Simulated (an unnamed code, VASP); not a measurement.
**CsH: VASP beside the unnamed code**

```xyz
2
Lattice="3.8184 0.0000 0.0000 0.0000 3.8184 0.0000 0.0000 0.0000 3.8184" Properties=species:S:1:pos:R:3 pbc="T T T"
Cs    0.0000    0.0000    0.0000
H     1.9092    1.9092    1.9092
```

The cell comes from a database or a generator and needn't be the stable form of this composition.

Alike in both runs: task single point; functional PBE; k mesh 4 × 4 × 4; occupations fermi-dirac, width 0.04 eV; no spin polarisation.

```csv
,VASP,unnamed code
version,VASP 6.6.1,unnamed code
potentials or method,"VASP PAW PBE potentials, release 64 (Cs_sv, H), cutoff 520 eV","all-electron LAPW, scalar-relativistic"
```

The unnamed code gave:

* gap on the k mesh at the Fermi level (eV): 2.67
* least direct gap on the mesh (eV): 2.76
* pressure (GPa): 0.4

**Question.** What did VASP give for the same quantities?

**Answer.** gap on the k mesh at the Fermi level (eV): 2.63; least direct gap on the mesh (eV): 2.72; pressure (GPa): 0.4.

The unnamed code ran all-electron here, so the differences hold the error of VASP's frozen core and of both bases.

Caveats: spin-orbit coupling is left out, which moves the levels of the heavy elements. A k mesh can miss the band edges.

How long it took:

|  | VASP | unnamed code |
| --- | --- | --- |
| wall time | not given | 4.4 s |
| run on | 1 core | 1 thread |
| processor | Intel Xeon Platinum 8488C (Sapphire Rapids) | AMD EPYC 7571 |
| launch command | `mpirun -np 1 vasp_std > vasp.out` | `dft run input.yaml --threads 1 --pin off --max-ram 2560MiB --backend cpu --events-out ev --progress --plain --runs-dir out` |

Each run was timed once on a shared host, so it is rough. A time includes anything else that the run computed. The unnamed code was a development build. These times show the scale of the cost.
